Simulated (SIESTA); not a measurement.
The system is NbRh.

```
Rh Nb
1.0
     2.84200    0.00000    0.00000
     0.00000    2.84200    0.00000
     0.00000    0.00000    3.80900
Rh Nb
1 1
Direct
  0.50000 0.50000 0.50000
  0.00000 0.00000 0.00000
```

- Program: SIESTA 5.4.2
- Task: single point
- Functional: PBEsol
- Potentials or basis: PseudoDojo 0.4 standard (PBEsol files)
- Basis: DZP (energy shift 0.003 Ry; two zetas on semicore shells)
- Grid cutoff: 800 Ry
- Energy shift: 0.003 Ry
- k mesh: 9 × 9 × 7
- Occupations: fermi-dirac, width 0.05 eV
- Spin: no spin polarisation

On this cell: pressure 2.0 GPa; largest force under 0.003 eV/Å; band gap on the k mesh none (metal or under the smearing width).

The same run follows on a disturbed copy (atoms moved at random, drawn with an rms of 0.05 Å):

```
CELL_PARAMETERS angstrom
2.84200 0.00000 0.00000
0.00000 2.84200 0.00000
0.00000 0.00000 3.80900
ATOMIC_POSITIONS crystal
Rh 0.49796 0.49400 0.50008
Nb 0.99886 0.01433 0.98273
```

Q: What changes?

A: The energy (extrapolated to zero smearing) moves by +16.0 meV/atom; pressure 2.7 GPa; largest force 0.777 eV/Å; band gap on the k mesh none (metal or under the smearing width).

Forces in eV/Å, atoms in the order of the input:
```
Rh   0.015  0.316 -0.709
Nb  -0.014 -0.315  0.709
```

Stress tensor (GPa, compression positive):
```
 1.69  0.00 -0.02
 0.00  1.57 -0.67
-0.02 -0.67  4.74
```

Caveats: the basis of atomic orbitals isn't converged, which shifts pressures, moduli and gaps.

Of two timed runs behind this (PBEsol single point; inputs of 2 atoms), the shorter took 74 s of wall time and the longer 82 s, on one thread of Intel Xeon 6975P-C (Granite Rapids). Launch command of the longer: `siesta NbRh.fdf > NbRh.out 2>&1`. The hosts were shared with other jobs, which can slow a run.
